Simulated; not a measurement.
This script drives the program, Python API.

`POSCAR_lucus2`
```text
LuCuS2
1.0
   3.82995242    0.00000000    0.00000000
  -1.91497621    3.31683609    0.00000000
   0.00000000    0.00000000    6.06580551
Lu Cu S
1 1 2
Direct
   0.33333333    0.66666667    0.00286560
   0.66666667    0.33333333    0.39767660
   0.66666667    0.33333333    0.77342986
   0.00000000    0.00000000    0.26902794
```

The script, `phonons.py`:
```python
# -*- coding: utf-8 -*-
"""Harmonic phonons of LuCuS2."""

from pathlib import Path
import warnings

import dft as az
from ase.io import read
import numpy as np

warnings.simplefilter("ignore", az.DeckWarning)

atoms = read("POSCAR_lucus2", format="vasp")
lucus2 = az.Crystal.from_ase(atoms)

# the cell itself: zone-centre modes alone
calc = (
    lucus2.calculation()
    .functional("LDA")
    .occupations("Gaussian", width=0.05)
    .kpoints(6, 6, 4)  # the mesh must be finer for metals
    .phonons("fd", supercell=1, amplitude=0.03)
)
done = calc.run(threads=1, pin="off", runs_dir="phonon_runs")
folder = Path(done.output_folder) / "results"
ph = done.phonons

for mode, w in enumerate(ph.gamma_omega_inv_cm, start=1):
    print(f"Gamma mode {mode:2d}: {w:8.1f} 1/cm  {w / 33.35641:7.3f} THz")
print(f"{ph.n_members} displaced supercells, sum-rule residual {ph.asr_residual_pre_ev_ang2:.1e} eV/A^2")
optical = np.sort(ph.gamma_omega_inv_cm)
print("imaginary modes at Gamma:", int((optical < -10).sum()), "- highest mode", round(float(optical[-1]), 1), "1/cm")
```

It is started by `python phonons.py`. How long does it take on 1 thread of Intel(R) Xeon(R) Platinum 8488C (Sapphire Rapids), with other jobs on the host, and how much memory does it need?

It took about 91 s, with a peak of 0.57 GiB, for 1 run of the engine.

```console
$ python phonons.py
RunWarning: on the 19×19×10 q-mesh 10 entries of the irreducible table, 4.986e-3 modes per cell, the lowest at -10.65 cm⁻¹, stand at or below zero and are read as no rigid motion or as one in doubt: [...]
Gamma mode  1:      0.0 1/cm    0.000 THz
Gamma mode  2:      0.0 1/cm    0.000 THz
Gamma mode  3:      0.0 1/cm    0.000 THz
Gamma mode  4:     76.0 1/cm    2.279 THz
Gamma mode  5:     76.0 1/cm    2.279 THz
Gamma mode  6:    148.5 1/cm    4.451 THz
Gamma mode  7:    192.0 1/cm    5.757 THz
Gamma mode  8:    192.0 1/cm    5.757 THz
Gamma mode  9:    227.3 1/cm    6.816 THz
Gamma mode 10:    235.3 1/cm    7.054 THz
Gamma mode 11:    235.3 1/cm    7.054 THz
Gamma mode 12:    330.9 1/cm    9.920 THz
8 displaced supercells, sum-rule residual 2.6e-03 eV/A^2
imaginary modes at Gamma: 0 - highest mode 330.9 1/cm
```
(Warnings from the package without file and line, shortened.)

The run is spin-unpolarised. The cell isn't relaxed first, so the values belong to this volume. No non-analytic term is added, so at the zone centre the longitudinal optical modes of a polar crystal aren't split off. The structure comes from a database of computed cells and needn't be a stable or known phase. The structure is taken as given and the supercell is small; imaginary modes can come from an unrelaxed or unstable start. The script silences the warnings on its input, which a real study should read.
